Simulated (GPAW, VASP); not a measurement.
This is a calculation of CrN for VASP 6.6.1. The cell comes from a database or a generator and needn't be the stable form of this composition.

INCAR

```
PREC = Accurate ; ENCUT = 520
EDIFF = 1E-6 ; ISMEAR = 0
SIGMA = 0.1 ; LREAL = F
LASPH = T ; NELM = 120
ALGO = Normal ; ISIF = 2
LWAVE = F ; LCHARG = F
ISPIN = 2 ; MAGMOM = 3 0
LORBIT = 11 ; LMAXMIX = 4
GGA = CA ; NBANDS = 20
```

The input KPOINTS:

```
regular mesh
0
Gamma
  10 10 10
```

File POSCAR:

```
CrN
1.0
    0.0000000000      2.1998582200      2.1998582200
    2.1998582200      0.0000000000      2.1998582200
    2.1998582200      2.1998582200      0.0000000000
Cr N
1 1
Direct
    0.7500000000      0.7500000000      0.7500000000
    0.0000000000      0.0000000000      0.0000000000
```

Potentials or basis: VASP PAW LDA potentials, release 64 (Cr_pv, N).

Command:

```bash
$ cat potpaw_LDA.64/Cr_pv/POTCAR potpaw_LDA.64/N/POTCAR > POTCAR
$ mpirun -np 1 vasp_std > vasp.out
```

Task: Set up the same calculation for GPAW 26.7.0 (ASE script). Potentials or basis there: the program's PAW data sets (release 1.2.1) made for this functional, cutoff 800 eV.

Result: As run (cutoffs and basis follow the program's own potentials, and thresholds, step limits or extra output files can differ):

File run.py:

```python
from ase.dft.bandgap import bandgap
from ase.io import read, write
from ase.units import GPa
from gpaw import GPAW, PW

atoms = read('POSCAR')
atoms.set_initial_magnetic_moments([3.0, 0.0])

calc = GPAW(mode=PW(800),
            xc='LDA',
            kpts={'size': (10, 10, 10), 'gamma': True},
            occupations={'name': 'methfessel-paxton', 'order': 0, 'width': 0.1},
            nbands=15,
            convergence={'density': 1e-05, 'energy': 1e-05},
            maxiter=150,
            txt='gpaw.txt')
atoms.calc = calc
energy = atoms.get_potential_energy()
forces = atoms.get_forces()
stress = atoms.get_stress()
calc.write('gs.gpw')
write('result.traj', atoms)
print(f'Energy: {energy:.6f} eV')
print('Forces (eV/A):')
print(forces.round(4))
print('Stress (GPa):', (stress / GPa).round(3))
print('Moments:', calc.get_magnetic_moments().round(3))
print('Fermi level:', round(calc.get_fermi_level(), 4), 'eV')
print(f'Gap: {bandgap(calc)[0]:.4f} eV, direct: {bandgap(calc, direct=True)[0]:.4f} eV')
```

The input POSCAR:

```
CrN
1.0
    0.0000000000      2.1998582200      2.1998582200
    2.1998582200      0.0000000000      2.1998582200
    2.1998582200      2.1998582200      0.0000000000
Cr N
1 1
Direct
    0.7500000000      0.7500000000      0.7500000000
    0.0000000000      0.0000000000      0.0000000000
```

Potentials or basis: the program's PAW data sets (release 1.2.1) made for this functional, pw.

The run is started by

```sh
$ OMP_NUM_THREADS=1 python run.py
```

Both were run:

|  | VASP | GPAW |
| --- | --- | --- |
| Pressure | -18.2 GPa | -16.5 GPa |
| Net moment | 1.56 μB per cell | 1.70 μB per cell |

The potentials hold 17 and 11 valence electrons a cell.

The two programs' LDA may be different fits to the electron gas.

The magnetic state is the one that the start led to; the real crystal's order can differ.

The cell lies far from this level's equilibrium.

Pressure is positive in compression.

Wall times: LDA single point in GPAW, 38 s on one thread of Arm Neoverse V2. The times give a sense of scale, and aren't a controlled comparison. The hosts were shared, so the times are rough.
